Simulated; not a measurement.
Crystal: BeSe.

```
CELL_PARAMETERS angstrom
0.00000 2.53500 2.53500
2.53500 0.00000 2.53500
2.53500 2.53500 0.00000
ATOMIC_POSITIONS crystal
Se 0.75000 0.75000 0.75000
Be 0.00000 0.00000 0.00000
```

* Program: an electronic-structure code
* Task: relaxation of cell and atoms
* Functional: PBE0
* Potentials or basis: built-in PAW
* Cutoff: 420 eV (not typed: the program's choice for these potentials)
* k mesh: 5 × 5 × 5
* Occupations: fermi-dirac, width 0.05 eV
* Spin: no spin polarisation

At the start: volume 16.29 Å³/atom.

Problem. How do energy, volume and symmetry change on relaxing?

Solution. It ends after 6 steps and the volume is 17.07 Å³/atom (+4.8 %); space group F-43m (No. 216, to 0.05 Å).

The path:
| step | energy change (eV) | largest force (eV/Å) | volume (Å³) |
| --- | --- | --- | --- |
| 1 | 0.0000 | 0.0000 | 32.58 |
| 2 | -0.0184 | 0.0000 | 33.81 |
| 3 | -0.0192 | 0.0000 | 34.12 |
| 4 | -0.0194 | 0.0000 | 34.12 |
| 5 | -0.0194 | 0.0000 | 34.14 |
| 6 | -0.0194 | 0.0000 | 34.14 |

Final structure:
```cif
data_structure
_symmetry_space_group_name_H-M 'P 1'
_symmetry_Int_Tables_number 1
_cell_length_a 3.6412
_cell_length_b 3.6412
_cell_length_c 3.6412
_cell_angle_alpha 60.000
_cell_angle_beta 60.000
_cell_angle_gamma 60.000
_cell_volume 34.14
loop_
_atom_site_label
_atom_site_type_symbol
_atom_site_fract_x
_atom_site_fract_y
_atom_site_fract_z
_atom_site_occupancy
Se1 Se 0.75000 0.75000 0.75000 1
Be1 Be 0.00000 0.00000 0.00000 1
```

Caveat: the k mesh is coarse (spacing up to 0.43 Å⁻¹), so the values aren't converged, least of all with exact exchange; the plane-wave basis is chosen anew once the cell has moved, so the energies of steps on either side of that aren't comparable; the PAW data sets come from PBE, with cores solved anew for the run's functional, which leaves a small shift of forces and pressure.

The PBE0 cell relaxation behind this (2 atoms in its input) took 28 s on one NVIDIA H100 GPU, with 2 threads of AMD EPYC 7R13 (Zen 3). The host was shared, and the program was a development build.
